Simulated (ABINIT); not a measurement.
A run of ABINIT 10.8.3 (patched build) is set up as follows.

The input run.abi:

```
# Datasets: ground state, then fixed potential
ndtset 2

# Pseudopotentials
pp_dirpath "./"
pseudos "In.GGA_PBE-JTH.xml, P.GGA_PBE-JTH.xml"

# Structure
acell 7.8765875919 7.8765875918 12.9257079275
rprim
     1.0000000000     0.0000000000     0.0000000000
    -0.5000000000     0.8660254038     0.0000000000
     0.0000000000     0.0000000000     1.0000000000
ntypat 2
znucl 49 15
natom 4
typat 1 1 2 2
xcart
    -0.0000000003     4.5475499666     0.0025366702
     3.9382937964     2.2737749830     6.4653906339
    -0.0000000003     4.5475499666     4.8446167283
     3.9382937964     2.2737749830    11.3074706921

# Plane-wave basis
ecut 22.0
pawecutdg 44.0

# Exchange and correlation
ixc 11

# Bands and occupations
occopt 3
tsmear 0.05 eV

# SCF cycle
nstep 100

# Output
iomode 3
prtwf 0
prteig 0
prtebands 0
enunit 1
prtden1 1

# Dataset 1
kptopt1 1
ngkpt1 7 7 4
nshiftk1 1
shiftk1 0.0 0.0 0.0
nband1 22
tolvrs1 1.0e-9

# Dataset 2: bands along G-M-K-G-A-L-H-A
iscf2 -2
getden2 1
nband2 28
nbdbuf2 4
tolwfr2 1.0e-11
kptopt2 -7
ndivsm2 5
prteig2 1
prtvol2 -3
kptbounds2
     0.0000000000     0.0000000000     0.0000000000
     0.5000000000     0.0000000000     0.0000000000
     0.3333333333     0.3333333333     0.0000000000
     0.0000000000     0.0000000000     0.0000000000
     0.0000000000     0.0000000000     0.5000000000
     0.5000000000     0.0000000000     0.5000000000
     0.3333333333     0.3333333333     0.5000000000
     0.0000000000     0.0000000000     0.5000000000
```

Potentials or basis: JTH PAW PBE v2.0.

The run is started by

```bash
$ abinit run.abi > log 2>&1
```

**Question.** Predict the band gap along the path.

**Answer.** 0.64 eV, direct.

**Question.** Predict the pressure.

**Answer.** 1.7 GPa.

**Question.** What does it give for the band gap on the k mesh?

**Answer.** 0.64 eV, direct.

Levels at the corners of the path, in eV from the valence-band top:
| point | band 15 | band 16 | band 17 | band 18 | band 19 | band 20 | band 21 | band 22 |
| --- | --- | --- | --- | --- | --- | --- | --- | --- |
| Γ | -1.01 | -0.10 | 0.00 | 0.00 | 0.64 | 1.19 | 3.95 | 3.95 |
| M | -3.42 | -2.28 | -1.91 | -0.98 | 1.86 | 2.50 | 3.67 | 4.77 |
| K | -3.81 | -2.50 | -2.50 | -2.27 | 2.63 | 4.21 | 4.21 | 6.24 |
| Γ | -1.01 | -0.10 | 0.00 | 0.00 | 0.64 | 1.19 | 3.95 | 3.95 |
| A | -0.55 | -0.55 | -0.55 | -0.55 | 1.75 | 1.75 | 4.54 | 4.54 |
| L | -1.78 | -1.78 | -1.72 | -1.72 | 1.76 | 1.76 | 3.31 | 3.31 |
| H | -3.17 | -3.17 | -1.43 | -1.43 | 2.51 | 2.51 | 4.67 | 4.67 |
| A | -0.55 | -0.55 | -0.55 | -0.55 | 1.75 | 1.75 | 4.54 | 4.54 |

Caveat: spin-orbit coupling is left out, which moves the levels of the heavy elements.

The PBE band structure behind this (4 atoms in its input) took 2.9 min of wall time on one thread of Arm Neoverse V1. The host was shared with other jobs, which can slow a run.
